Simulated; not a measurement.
# ScAlCO, a database entry at a rescaled volume

```
Sc Al O C
1.0
     1.61938    2.80485    0.00000
    -1.61938    2.80485    0.00000
     0.00000   -1.86990    9.97359
Sc Al O C
2 2 2 2
Direct
  0.00000 0.00000 0.00000
  0.50000 0.50000 0.50000
  0.73919 0.73919 0.21757
  0.26081 0.26081 0.78243
  0.19972 0.19972 0.59916
  0.80028 0.80028 0.40084
  0.61816 0.61816 0.85448
  0.38184 0.38184 0.14552
```

The numbers come from plane-wave PAW DFT: PBE, no spin polarisation, 420 eV, 8×8×8 Γ-centred k points, fermi-dirac occupations (width 0.1 eV). Nothing was relaxed.

Q: What is the band gap?

A: The gap is 0.34 eV, indirect (the least direct gap found is 1.26 eV). A semilocal functional usually gives too small a gap.

Q: Is the cell too large or too small?

A: The pressure is 7.3 GPa (compression positive), so with the atoms held at these fractions the cell would first expand. The principal stresses 6.6, 7.7, 7.7 GPa differ, so its shape would change too.

Q: What is the formation energy?

A: -1.68 eV an atom against the elements' usual phases (free molecules for gases, crystals otherwise, with no correction for O₂ or N₂), so it is bound against them; other compounds may still compete. Relaxing would lower it.

Q: Where is the largest force?

A: The largest is on Al4 (and as large on other atoms): 0.19 eV/Å, components (0.00, 0.00, 0.19). It makes 180° with the line to a nearest neighbour, O5 at 1.83 Å, pointing away from it.

Q: Give the Bader charges.

A: Bader charges in e: Sc +1.70 to +2.04, Al +2.34, C -2.71, O -1.50. In the mean Al gives up most and C takes most.

Q: What is the character of the valence top and the conduction bottom?

A: Within 0.7 eV of the edges, the states project mainly on C p (83 %) below the gap and on Sc d (79 %) above it.

Origin: a database entry at a rescaled volume.

Run time: the run behind this (8 atoms in its input) took 2.6 min on one thread (processor not recorded). The program was a development build.
